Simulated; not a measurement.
The system is Ti2FeS4 (Heideite).

```xyz
7
Lattice="6.6698 -1.7185 0.0000 6.6698 1.7185 0.0000 -2.6473 0.0000 5.3320" Properties=species:S:1:pos:R:3 pbc="T T T"
Fe    0.0000    0.0000    0.0000
Ti    8.0192    0.0000    3.9990
Ti    2.6731    0.0000    1.3330
S     0.4541    0.0000    2.4438
S    10.2382    0.0000    2.8882
S     5.8002    0.0000    5.1098
S     4.8920    0.0000    0.2222
```

Base run:

- Program: an electronic-structure code
- Functional: PBE
- Potentials or basis: built-in PAW
- Cutoff: 420 eV (not typed: the program's choice for these potentials)
- k mesh: 8 × 8 × 5
- Occupations: fermi-dirac, width 0.05 eV
- Spin: no spin polarisation

Its results: band gap on the k mesh none (metal or under the smearing width); pressure -9.1 GPa; largest force 0.828 eV/Å.

Task: The run is repeated on the same cell with these changes: spin from no spin polarisation to collinear spin, ferromagnetic start. What comes out?

Result: Band gap on the k mesh none (metal or under the smearing width); pressure -4.7 GPa; net moment 2.36 μB per cell; site moments Fe +2.80; Ti -0.27; S +0.04, +0.05 μB; largest force 0.666 eV/Å.

Caveats: the cell's inner coordinates are idealised or old, which leaves forces on the atoms; a cell with one magnetic atom can't hold antiferromagnetic order, which such compounds often take (some runs); the starting moments weren't kept (some runs).

Run times: of two timed runs behind this (PBE single point; inputs of 7 atoms), the shorter took 11 s of wall time and the longer 46 s, on 4 threads of Intel Xeon Platinum 8175M (Skylake/Cascade Lake). Launch command: `dft run input.yaml --threads 4 --pin off --max-ram 11264MiB --backend cpu --events-out ev --progress --plain --runs-dir out`. The hosts were shared, and the program was a development build.
